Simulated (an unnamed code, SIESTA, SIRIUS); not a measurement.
**Ga2AsP: 3 runs at one level of theory**

```xyz
4
Lattice="1.9651 1.1346 6.4173 -1.9651 1.1346 6.4173 0.0000 -2.2691 6.4173" Properties=species:S:1:pos:R:3 pbc="T T T"
As    0.0000    0.0000   16.8466
Ga    0.0000    0.0000    9.5779
Ga    0.0000    0.0000    0.0471
P     0.0000    0.0000    7.2190
```

The cell comes from a database or a generator and needn't be the stable form of this composition.

Alike in all runs: task band structure; functional LDA; k mesh 8 × 8 × 8; occupations fermi-dirac, width 0.05 eV; no spin polarisation; no spin-orbit coupling. LDA stands for any of its common fits. Pressure is positive in compression and, in plane waves, holds the error of the finite cutoff. Gaps are the smaller of the mesh's and the band path's.

```json
{"program and potentials": "SIESTA, files PseudoDojo sr-lda-0.4.1-standard, DZP (energy shift 0.003 Ry; two zetas on semicore shells)", "plane-wave cutoff (eV)": "-", "notes": "atomic basis", "band gap (eV)": "0.95", "pressure (GPa)": "-2.03"}
{"program and potentials": "unnamed code, all-electron LAPW, scalar-relativistic", "plane-wave cutoff (eV)": "-", "notes": "-", "band gap (eV)": "0.79", "pressure (GPa)": "-2.51"}
{"program and potentials": "SIRIUS, all-electron FP-LAPW, apw+lo standard", "plane-wave cutoff (eV)": "-", "notes": "-", "band gap (eV)": "0.79", "pressure (GPa)": "-"}
```

The band gap spans 0.79 (SIRIUS, all-electron FP-LAPW, apw+lo standard) to 0.95 eV (SIESTA, files PseudoDojo sr-lda-0.4.1-standard, DZP (energy shift 0.003 Ry; two zetas on semicore shells)), with all-electron results at 0.79. The pressure spans -2.51 (unnamed code, all-electron LAPW, scalar-relativistic) to -2.03 GPa (SIESTA, files PseudoDojo sr-lda-0.4.1-standard, DZP (energy shift 0.003 Ry; two zetas on semicore shells)), with all-electron results at -2.51. Spin-orbit coupling, left out here, moves the band edges of heavy atoms. Rows in atomic bases carry the error of their basis and grid, which can be large.

Differences between rows come from potentials, basis sets and numerical settings, since the functional is the same but for its coding. Runs on potential files found faulty are left out.

Wall times with 4 atoms in the input, where recorded: LDA band structure in the unnamed code, 58 s on 2 threads of Intel Xeon Platinum 8259CL (Skylake/Cascade Lake). The hosts were shared, and the unnamed code was a development build.
